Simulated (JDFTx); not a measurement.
# MoP (P-6m2) in JDFTx: a series of runs

Aim: see how the results for MoP move with the level of theory and the settings. Levels: PBE, RPBE. Tasks: single point.

Program: JDFTx 1.7.0 (patched build). These are calculated values, not measurements. Logs are shortened: lines on timing, memory, paths and dates and some standing lists are left out, and cuts for length are marked. The log counts tension as positive stress, the text compression.

## Step 1: Starting point

It takes space group P-6m2 (No. 187, hexagonal). Conventional cell: a = 3.223 Å, b = 3.223 Å, c = 3.191 Å, α = 90.00°, β = 90.00°, γ = 120.00°. Mo (site symmetry -6m2) has 6 P at 2.45 Å as nearest neighbours. P (site symmetry -6m2) is surrounded by 6 Mo at 2.45 Å.

## Step 2: Single point, PBE

MoP.in

```
include MoP.lattice
coords-type Lattice
include MoP.ionpos

ion-species pseudo/Mo.upf
ion-species pseudo/P.upf
elec-cutoff 40 320
elec-ex-corr gga-PBE
kpoint-folding 10 10 8
elec-smearing Gauss 0.00020212127
elec-n-bands 15
electronic-SCF nIterations 100 energyDiffThreshold 1e-09
electronic-minimize nIterations 30 energyDiffThreshold 1e-7
converge-empty-states yes
forces-output-coords Cartesian

dump-name run.$VAR
dump End Ecomponents EigStats BandEigs Kpoints Forces Stress
```

MoP.lattice

```
lattice \
    6.0905872997    -3.0452936498     0.0000000000 \
    0.0000000000     5.2746033255     0.0000000000 \
    0.0000000000     0.0000000000     6.0301160637
```

MoP.ionpos

```
ion Mo     0.0000000000     0.0000000000     0.0000000000 1
ion P      0.3333333333     0.6666666667     0.5000000000 1
```

Potentials or basis: PseudoDojo-SR-PBE-0.5-standard with smoothed tails.

Started as:

```console
> jdftx -c 1 -i MoP.in -o MoP.out
```

Output:

```text
*************** JDFTx 1.7.0 (patched build) ***************

Input parsed successfully to the following command list (including defaults):
[... the input with its defaults ...]

---------- Setting up symmetries ----------

Found 24 point-group symmetries of the bravais lattice
Found 12 space-group symmetries with basis
Applied RMS atom displacement 1.7582e-10 bohrs to make symmetries exact.

---------- Initializing the Grid ----------
R =
[      6.09059     -3.04529            0  ]
[            0       5.2746            0  ]
[            0            0      6.03012  ]
unit cell volume = 193.72
G =
[    1.03162   0.595607         -0  ]
[          0    1.19121          0  ]
[          0         -0    1.04197  ]
Minimum fftbox size, Smin = [  52  52  52  ]
Chosen fftbox size, S = [  54  54  54  ]

---------- Initializing tighter grid for wavefunction operations ----------
R =
[      6.09059     -3.04529            0  ]
[            0       5.2746            0  ]
[            0            0      6.03012  ]
unit cell volume = 193.72
G =
[    1.03162   0.595607         -0  ]
[          0    1.19121          0  ]
[          0         -0    1.04197  ]
Minimum fftbox size, Smin = [  36  36  36  ]
Chosen fftbox size, S = [  36  36  36  ]

---------- Exchange Correlation functional ----------
Initalized PBE GGA exchange.
Initalized PBE GGA correlation.

---------- Setting up pseudopotentials ----------
Width of ionic core gaussian charges (only for fluid interactions / plotting) set to 0

Reading pseudopotential file 'pseudo/Mo.upf':
  'Mo' pseudopotential, 'PBE' functional
  Generated using ONCVPSP code by D. R. Hamann
  14 valence electrons, 4 orbitals, 6 projectors, 1001 radial grid points, with lMax = 2
    4S    l: 0   occupation:  2.0   eigenvalue: -2.364714
    4P    l: 1   occupation:  6.0   eigenvalue: -1.414320
    4D    l: 2   occupation:  5.0   eigenvalue: -0.137921
    5S    l: 0   occupation:  1.0   eigenvalue: -0.150182
  Core radius for overlap checks: 1.35 bohrs.

Reading pseudopotential file 'pseudo/P.upf':
  'P' pseudopotential, 'PBE' functional
  Generated using ONCVPSP code by D. R. Hamann
  5 valence electrons, 2 orbitals, 6 projectors, 1001 radial grid points, with lMax = 2
    3S    l: 0   occupation:  2.0   eigenvalue: -0.513364
    3P    l: 1   occupation:  3.0   eigenvalue: -0.202372
  Core radius for overlap checks: 1.66 bohrs.

Initialized 2 species with 2 total atoms.

Folded 1 k-points by 10x10x8 to 800 k-points.

---------- Setting up k-points, bands, fillings ----------
Adding inversion symmetry to k-mesh for non-inversion-symmetric unit cell.
Reduced to 70 k-points under symmetry.
Computing the number of bands and number of electrons
Calculating initial fillings.
nElectrons:  19.000000   nBands: 15   nStates: 70

----- Setting up reduced wavefunction bases (one per k-point) -----
average nbasis = 2341.041 , ideal nbasis = 2340.769

---------- Setting up ewald sum ----------
Optimum gaussian width for ewald sums = 2.056506 bohr.
Real space sum over 1331 unit cells with max indices [  5  5  5  ]
Reciprocal space sum over 2197 terms with max indices [  6  6  6  ]

---------- Allocating electronic variables ----------
Initializing wave functions:  linear combination of atomic orbitals
Note: number of bands (15) exceeds available atomic orbitals (14)
Mo pseudo-atom occupations:   s ( 2 2 )  p ( 6 )  d ( 4 )
P pseudo-atom occupations:   s ( 2 )  p ( 3 )
	FillingsUpdate:  mu: +0.766061258  nElectrons: 19.000000
LCAOMinimize: Iter:   0  F: -74.9456609934735525  |grad|_K:  5.978e-03  alpha:  1.000e+00
	FillingsUpdate:  mu: +0.653164282  nElectrons: 19.000000
LCAOMinimize: Iter:   1  F: -75.0210802533512435  |grad|_K:  1.532e-03  alpha:  3.974e-01  linmin:  3.925e-01  cgtest: -1.093e+00
LCAOMinimize: 	Bad step direction: g.d > 0.
[... 10 lines of inner loops ...]
LCAOMinimize: Iter:   5  F: -75.0275142729760773  |grad|_K:  5.474e-06  alpha:  4.642e-01  linmin: -2.173e-03  cgtest: -3.717e-03
	FillingsUpdate:  mu: +0.672747969  nElectrons: 19.000000
LCAOMinimize: Iter:   6  F: -75.0275143891995668  |grad|_K:  1.628e-06  alpha:  4.888e-01  linmin:  7.407e-04  cgtest:  3.541e-02
LCAOMinimize: Converged (|Delta F|<1.000000e-06 for 2 iters).

-------- Electronic minimization -----------
Will mix electronic density at each iteration.
	FillingsUpdate:  mu: +0.672747969  nElectrons: 19.000000
	FillingsUpdate:  mu: +0.657852670  nElectrons: 19.000000
SCF: Cycle:  0   F: -75.119187875509766   dF: -9.167e-02   |Residual|: 8.475e-02   |deigs|: 1.325e-01
	FillingsUpdate:  mu: +0.640590326  nElectrons: 19.000000
SCF: Cycle:  1   F: -75.127574845158037   dF: -8.387e-03   |Residual|: 3.511e-02   |deigs|: 1.796e-02
	FillingsUpdate:  mu: +0.640736698  nElectrons: 19.000000
SCF: Cycle:  2   F: -75.127969890075505   dF: -3.950e-04   |Residual|: 1.594e-02   |deigs|: 1.469e-03
	FillingsUpdate:  mu: +0.639429120  nElectrons: 19.000000
SCF: Cycle:  3   F: -75.128013272336787   dF: -4.338e-05   |Residual|: 2.688e-03   |deigs|: 1.657e-03
	FillingsUpdate:  mu: +0.639716728  nElectrons: 19.000000
SCF: Cycle:  4   F: -75.128015168165760   dF: -1.896e-06   |Residual|: 5.077e-04   |deigs|: 3.679e-04
	FillingsUpdate:  mu: +0.639644500  nElectrons: 19.000000
SCF: Cycle:  5   F: -75.128015745579575   dF: -5.774e-07   |Residual|: 1.586e-04   |deigs|: 8.297e-05
	FillingsUpdate:  mu: +0.639638193  nElectrons: 19.000000
SCF: Cycle:  6   F: -75.128015818954736   dF: -7.338e-08   |Residual|: 2.742e-05   |deigs|: 3.076e-05
	FillingsUpdate:  mu: +0.639641090  nElectrons: 19.000000
SCF: Cycle:  7   F: -75.128015851221008   dF: -3.227e-08   |Residual|: 1.463e-05   |deigs|: 5.729e-05
	FillingsUpdate:  mu: +0.639641202  nElectrons: 19.000000
SCF: Cycle:  8   F: -75.128015858938880   dF: -7.718e-09   |Residual|: 9.815e-06   |deigs|: 2.908e-05
	FillingsUpdate:  mu: +0.639639828  nElectrons: 19.000000
SCF: Cycle:  9   F: -75.128015862355937   dF: -3.417e-09   |Residual|: 5.279e-06   |deigs|: 1.716e-05
	FillingsUpdate:  mu: +0.639640525  nElectrons: 19.000000
SCF: Cycle: 10   F: -75.128015863263798   dF: -9.079e-10   |Residual|: 3.609e-06   |deigs|: 1.341e-05
	FillingsUpdate:  mu: +0.639640366  nElectrons: 19.000000
SCF: Cycle: 11   F: -75.128015863648557   dF: -3.848e-10   |Residual|: 2.233e-06   |deigs|: 1.151e-05
SCF: Converged (|Delta E|<1.000000e-09 for 2 iters).

Setting wave functions to eigenvectors of Hamiltonian
Converging empty states (this may take a while): |deigs|: 1.018e-04

# Stress tensor in Cartesian coordinates [Eh/a0^3]:
[ -0.000101002            0            0  ]
[            0 -0.000101002            0  ]
[            0            0 -7.55459e-05  ]

# Ionic positions in lattice coordinates:
ion Mo  -0.000000000016667   0.000000000016667   0.000000000000000 1
ion P   0.333333333316667   0.666666666683333   0.500000000000000 1

# Forces in Cartesian coordinates:
force Mo   0.000000000000000  -0.000000000000000   0.000000000000000 1
force P   0.000000000000000  -0.000000000000000   0.000000000000000 1

# Energy components:
   Eewald =      -63.2088257882661111
       EH =       12.4362103616540800
     Eloc =      -48.6096855800011269
      Enl =        9.5586866470811582
      Exc =      -12.4742245310826778
 Exc_core =        2.1256783408290141
       KE =       25.0441462689183361
-------------------------------------
     Etot =      -75.1280142808673332
       TS =        0.0000015827812261
-------------------------------------
        F =      -75.1280158636485567

IonicMinimize: Iter:   0  F: -75.128015863648557  |grad|_K:  7.027e-36
IonicMinimize: Converged (|grad|_K<1.000000e-04).

#--- Lowdin population analysis ---
# oxidation-state Mo -0.010
# oxidation-state P +0.159

Dumping 'run.eigStats' ...
	eMin: -1.610301 at state 0 ( [ +0.000000 +0.000000 +0.000000 ] spin 0 )
	HOMO: +0.636877 at state 18 ( [ +0.000000 +0.300000 +0.375000 ] spin 0 )
	mu  : +0.639640
	LUMO: +0.639765 at state 10 ( [ +0.000000 +0.200000 +0.000000 ] spin 0 )
	eMax: +1.039147 at state 65 ( [ +0.300000 +0.300000 +0.000000 ] spin 0 )
	HOMO-LUMO gap: +0.002888
	Optical gap  : +0.031280 at state 65 ( [ +0.300000 +0.300000 +0.000000 ] spin 0 )
Done!
```

It took 86 s on 1 thread of Arm Neoverse V2, shared host; peak memory 0.17 GiB.

What came out:

* Free energy: -2044.3375 eV
* Pressure: 2.7 GPa
* Band gap on the k mesh: none (metal or under the smearing width)

## Step 3: Single point, RPBE

Edit MoP.in of step 2 so:

```diff
@@ -1,4 +1,8 @@
-include MoP.lattice
+lattice \
+    6.0905872997    -3.0452936498     0.0000000000 \
+    0.0000000000     5.2746033255     0.0000000000 \
+    0.0000000000     0.0000000000     6.0301160637
 coords-type Lattice
-include MoP.ionpos
+ion Mo     0.0000000000     0.0000000000     0.0000000000 1
+ion P      0.3333333333     0.6666666667     0.5000000000 1
 
@@ -7,5 +11,5 @@
 elec-cutoff 40 320
-elec-ex-corr gga-PBE
+elec-ex-corr gga-x-rpbe gga-c-pbe
 kpoint-folding 10 10 8
-elec-smearing Gauss 0.00020212127
+elec-smearing Gauss 0.0018374661
 elec-n-bands 15
```

Potentials or basis: PseudoDojo-SR-PBE-0.5-standard with smoothed tails.

Started as:

```console
> jdftx -c 1 -i MoP.in -o MoP.out
```

Output:

```text
*************** JDFTx 1.7.0 (patched build) ***************

Input parsed successfully to the following command list (including defaults):
[... the input with its defaults ...]

---------- Setting up symmetries ----------

Found 24 point-group symmetries of the bravais lattice
Found 12 space-group symmetries with basis
Applied RMS atom displacement 1.7582e-10 bohrs to make symmetries exact.

---------- Initializing the Grid ----------
R =
[      6.09059     -3.04529            0  ]
[            0       5.2746            0  ]
[            0            0      6.03012  ]
unit cell volume = 193.72
G =
[    1.03162   0.595607         -0  ]
[          0    1.19121          0  ]
[          0         -0    1.04197  ]
Minimum fftbox size, Smin = [  52  52  52  ]
Chosen fftbox size, S = [  54  54  54  ]

---------- Initializing tighter grid for wavefunction operations ----------
R =
[      6.09059     -3.04529            0  ]
[            0       5.2746            0  ]
[            0            0      6.03012  ]
unit cell volume = 193.72
G =
[    1.03162   0.595607         -0  ]
[          0    1.19121          0  ]
[          0         -0    1.04197  ]
Minimum fftbox size, Smin = [  36  36  36  ]
Chosen fftbox size, S = [  36  36  36  ]

---------- Exchange Correlation functional ----------
Initialized LibXC exchange functional 'Hammer, Hansen, and Norskov'
Initialized LibXC correlation functional 'Perdew, Burke & Ernzerhof'

---------- Setting up pseudopotentials ----------
Width of ionic core gaussian charges (only for fluid interactions / plotting) set to 0

Reading pseudopotential file 'pseudo/Mo.upf':
  'Mo' pseudopotential, 'PBE' functional
  Generated using ONCVPSP code by D. R. Hamann
  14 valence electrons, 4 orbitals, 6 projectors, 1001 radial grid points, with lMax = 2
    4S    l: 0   occupation:  2.0   eigenvalue: -2.364714
    4P    l: 1   occupation:  6.0   eigenvalue: -1.414320
    4D    l: 2   occupation:  5.0   eigenvalue: -0.137921
    5S    l: 0   occupation:  1.0   eigenvalue: -0.150182
  Core radius for overlap checks: 1.35 bohrs.

Reading pseudopotential file 'pseudo/P.upf':
  'P' pseudopotential, 'PBE' functional
  Generated using ONCVPSP code by D. R. Hamann
  5 valence electrons, 2 orbitals, 6 projectors, 1001 radial grid points, with lMax = 2
    3S    l: 0   occupation:  2.0   eigenvalue: -0.513364
    3P    l: 1   occupation:  3.0   eigenvalue: -0.202372
  Core radius for overlap checks: 1.66 bohrs.

Initialized 2 species with 2 total atoms.

Folded 1 k-points by 10x10x8 to 800 k-points.

---------- Setting up k-points, bands, fillings ----------
Adding inversion symmetry to k-mesh for non-inversion-symmetric unit cell.
Reduced to 70 k-points under symmetry.
Computing the number of bands and number of electrons
Calculating initial fillings.
nElectrons:  19.000000   nBands: 15   nStates: 70

----- Setting up reduced wavefunction bases (one per k-point) -----
average nbasis = 2341.041 , ideal nbasis = 2340.769

---------- Setting up ewald sum ----------
Optimum gaussian width for ewald sums = 2.056506 bohr.
Real space sum over 1331 unit cells with max indices [  5  5  5  ]
Reciprocal space sum over 2197 terms with max indices [  6  6  6  ]

---------- Allocating electronic variables ----------
Initializing wave functions:  linear combination of atomic orbitals
Note: number of bands (15) exceeds available atomic orbitals (14)
Mo pseudo-atom occupations:   s ( 2 2 )  p ( 6 )  d ( 4 )
P pseudo-atom occupations:   s ( 2 )  p ( 3 )
	FillingsUpdate:  mu: +0.767101866  nElectrons: 19.000000
LCAOMinimize: Iter:   0  F: -74.9288503448933909  |grad|_K:  6.045e-03  alpha:  1.000e+00
	FillingsUpdate:  mu: +0.652015784  nElectrons: 19.000000
LCAOMinimize: Iter:   1  F: -75.0028292179747638  |grad|_K:  1.568e-03  alpha:  4.008e-01  linmin:  4.081e-01  cgtest: -1.111e+00
LCAOMinimize: 	Bad step direction: g.d > 0.
[... 12 lines of inner loops ...]
LCAOMinimize: Iter:   6  F: -75.0095463260057187  |grad|_K:  2.107e-07  alpha:  6.735e-01  linmin: -2.160e-03  cgtest:  2.171e-02
	FillingsUpdate:  mu: +0.675019456  nElectrons: 19.000000
LCAOMinimize: Iter:   7  F: -75.0095463263270545  |grad|_K:  4.973e-08  alpha:  9.207e-01  linmin: -1.470e-03  cgtest:  4.787e-03
LCAOMinimize: Converged (|Delta F|<1.000000e-06 for 2 iters).

-------- Electronic minimization -----------
Will mix electronic density at each iteration.
	FillingsUpdate:  mu: +0.675019456  nElectrons: 19.000000
	FillingsUpdate:  mu: +0.657250283  nElectrons: 19.000000
SCF: Cycle:  0   F: -75.101014006375905   dF: -9.147e-02   |Residual|: 8.261e-02   |deigs|: 1.322e-01
	FillingsUpdate:  mu: +0.641468360  nElectrons: 19.000000
SCF: Cycle:  1   F: -75.109071428125119   dF: -8.057e-03   |Residual|: 3.505e-02   |deigs|: 1.757e-02
	FillingsUpdate:  mu: +0.641396907  nElectrons: 19.000000
SCF: Cycle:  2   F: -75.109444246093375   dF: -3.728e-04   |Residual|: 1.615e-02   |deigs|: 1.471e-03
	FillingsUpdate:  mu: +0.640002536  nElectrons: 19.000000
SCF: Cycle:  3   F: -75.109487394230129   dF: -4.315e-05   |Residual|: 2.737e-03   |deigs|: 1.689e-03
	FillingsUpdate:  mu: +0.640331847  nElectrons: 19.000000
SCF: Cycle:  4   F: -75.109489248241715   dF: -1.854e-06   |Residual|: 5.592e-04   |deigs|: 3.858e-04
	FillingsUpdate:  mu: +0.640256787  nElectrons: 19.000000
SCF: Cycle:  5   F: -75.109489935999832   dF: -6.878e-07   |Residual|: 1.895e-04   |deigs|: 1.051e-04
	FillingsUpdate:  mu: +0.640242782  nElectrons: 19.000000
SCF: Cycle:  6   F: -75.109490015037281   dF: -7.904e-08   |Residual|: 3.787e-05   |deigs|: 4.068e-05
	FillingsUpdate:  mu: +0.640247449  nElectrons: 19.000000
SCF: Cycle:  7   F: -75.109490047992651   dF: -3.296e-08   |Residual|: 1.571e-05   |deigs|: 6.669e-05
	FillingsUpdate:  mu: +0.640248227  nElectrons: 19.000000
SCF: Cycle:  8   F: -75.109490055527331   dF: -7.535e-09   |Residual|: 7.892e-06   |deigs|: 4.076e-05
	FillingsUpdate:  mu: +0.640247662  nElectrons: 19.000000
SCF: Cycle:  9   F: -75.109490058856565   dF: -3.329e-09   |Residual|: 3.521e-06   |deigs|: 3.021e-05
	FillingsUpdate:  mu: +0.640247730  nElectrons: 19.000000
SCF: Cycle: 10   F: -75.109490059683750   dF: -8.272e-10   |Residual|: 2.670e-06   |deigs|: 2.124e-05
	FillingsUpdate:  mu: +0.640247630  nElectrons: 19.000000
SCF: Cycle: 11   F: -75.109490060075174   dF: -3.914e-10   |Residual|: 2.137e-06   |deigs|: 2.048e-05
SCF: Converged (|Delta E|<1.000000e-09 for 2 iters).

Setting wave functions to eigenvectors of Hamiltonian
Converging empty states (this may take a while): |deigs|: 2.091e-04

# Stress tensor in Cartesian coordinates [Eh/a0^3]:
[ -0.000171516            0            0  ]
[            0 -0.000171516            0  ]
[            0            0 -0.000156547  ]

# Ionic positions in lattice coordinates:
ion Mo  -0.000000000016667   0.000000000016667   0.000000000000000 1
ion P   0.333333333316667   0.666666666683333   0.500000000000000 1

# Forces in Cartesian coordinates:
force Mo   0.000000000000000  -0.000000000000000   0.000000000000000 1
force P   0.000000000000000  -0.000000000000000   0.000000000000000 1

# Energy components:
   Eewald =      -63.2088257882661111
       EH =       12.4503644977347552
     Eloc =      -48.6511103311245634
      Enl =        9.5631166518649824
      Exc =      -12.4948616088000701
 Exc_core =        2.1600420609824638
       KE =       25.0718680099828042
-------------------------------------
     Etot =      -75.1094065076257209
       TS =        0.0000835524494580
-------------------------------------
        F =      -75.1094900600751743

IonicMinimize: Iter:   0  F: -75.109490060075174  |grad|_K:  0.000e+00
IonicMinimize: Converged (|grad|_K<1.000000e-04).

#--- Lowdin population analysis ---
# oxidation-state Mo -0.003
# oxidation-state P +0.151

Dumping 'run.eigStats' ...
	eMin: -1.610866 at state 0 ( [ +0.000000 +0.000000 +0.000000 ] spin 0 )
	HOMO: +0.638456 at state 18 ( [ +0.000000 +0.300000 +0.375000 ] spin 0 )
	mu  : +0.640247
	LUMO: +0.641252 at state 10 ( [ +0.000000 +0.200000 +0.000000 ] spin 0 )
	eMax: +1.040565 at state 65 ( [ +0.300000 +0.300000 +0.000000 ] spin 0 )
	HOMO-LUMO gap: +0.002796
	Optical gap  : +0.031362 at state 65 ( [ +0.300000 +0.300000 +0.000000 ] spin 0 )
Done!
```

It took 89 s on 1 thread of Arm Neoverse V2, shared host; peak memory 0.17 GiB.

Results:

```yaml
Free_energy: -2043.8333 eV
Pressure: 4.9 GPa
Band_gap_on_the_k_mesh: none (metal or under the smearing width)
```

Levels at points of the mesh, in eV from the Fermi level:
```
           k point  band 7  band 8  band 9  band 10  band 11  band 12  band 13
(0.00, 0.00, 0.00)   -3.29   -3.29   -0.71     0.29     0.29     4.13     4.13
(0.00, 0.00, 0.50)   -2.71   -2.71   -1.65    -1.65     1.35     2.94     2.94
(0.00, 0.50, 0.00)   -3.93   -3.70   -1.28    -0.41     1.73     2.38     4.65
(0.00, 0.50, 0.50)   -5.28   -4.42   -1.02     1.45     1.86     3.56     5.09
```

Caveat: the potentials were made for another functional, which shifts forces and pressure.

(Continued in part 2 of 2.)
